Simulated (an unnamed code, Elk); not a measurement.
**What DFT gives for MgSe (Fm-3m)**

The conventional cell has a = 5.451 Å, b = 5.451 Å, c = 5.451 Å, α = 90.00°, β = 90.00°, γ = 90.00°. Mg (atom 1) is surrounded by 6 Se at 2.73 Å. Se (atom 2) is surrounded by 6 Mg at 2.73 Å.

The unnamed code runs use the cell relaxed by PAW under their functional, Elk runs the cell as listed.

Question: What are its gap and electron mass? (PBEsol, all-electron LAPW in the unnamed code, scalar-relativistic; a = 5.451 Å; k mesh 8×8×8, fixed occupations, basis error target 1 meV/atom)

Answer: Kohn-Sham band edges (the gap between refined extrema, the direct gap on the fine mesh): gap = 1.77 eV, least direct gap = 2.50 eV, electron conductivity mass = 0.283 mₑ, ε∞ without local fields (PAW) = 7.30.

Question: How far does TB-mBJ open the gap? (TB-mBJ, all-electron APW+lo in Elk 11.2.3 with local patches, scalar-relativistic; a = 5.451 Å; k mesh 16×16×16, Fermi-Dirac smearing of 0.027 eV, RKmax 7.5; semilocal: PBEsol on 16×16×16)

Answer: Kohn-Sham gaps on a k mesh: semilocal gap = 1.78 eV, TB-mBJ gap = 2.89 eV, c = 1.22.

Question: How stiff is it? (PBEsol, all-electron LAPW in the unnamed code, scalar-relativistic; a = 5.451 Å; k mesh 8×8×8, strains of ±0.003, fixed occupations, basis error target 0.5 meV/atom)

Answer: Elastic moduli (Hill averages, relaxed ions; θ_D from sound speeds over directions): B = 64.6 GPa, G = 44.3 GPa, C11 = 126 GPa, C44 = 43.0 GPa, ν = 0.221, θ_D = 391 K.

Question: How does it vibrate? (PBEsol, all-electron LAPW in the unnamed code, scalar-relativistic; a = 5.451 Å; k mesh 6×6×6, fixed occupations, basis error target 1 meV/atom; q mesh 2×2×2)

Answer: Harmonic phonons by finite displacements (no LO-TO term; negative means unstable): highest mode = 328 cm⁻¹, lowest at L = 99.5 cm⁻¹, lowest at X = 74.8 cm⁻¹, highest at Γ = 188 cm⁻¹.

Question: How does it screen a field? (PBEsol, PAW on the unnamed code's default frozen-core files (fitted under PBE), scalar-relativistic; a = 5.451 Å; k mesh 6×6×6, fixed occupations, cutoff 420 eV)

Answer: Dielectric response and Born charges by linear response (direction means): ε∞ = 6.69, largest |Z*| = 2.44 e, ε₀ = 17.6.

Question: How much do local fields and the kernel change ε∞?

Answer: From 7.30 (independent particles) to 6.69 (linear response), -8 %. The two sums use different k meshes, so a part of a few per cent can be the mesh's.

Known limits: no spin-orbit coupling on heavy atoms (band edges, TB-mBJ); semilocal gaps are low, and light masses and ε∞ follow the gap (band edges); an audit marked the listed cell as up to 0.3 per cent off later refinements (TB-mBJ); TB-mBJ has no energy functional, levels alone carry meaning (TB-mBJ); frozen-core PAW files fitted under PBE, their cores solved anew for the functional of the run (field response); zone-boundary modes aren't tested (field response); field response not resolved by the mesh (field response); semilocal gaps are low, so ε∞ comes out large.

Timing, on one thread of Arm Neoverse V2 or Intel Xeon Platinum 8375C (Ice Lake): PBEsol band structure in the unnamed code (2 runs, 2 atoms), 24 to 38 s each; PBEsol elastic-constant run in the unnamed code (2 atoms), 80 s; PBEsol phonon run in the unnamed code (2 runs), 28 s to 2.5 min each. The hosts were shared, so the times are rough. The unnamed code was a development build.
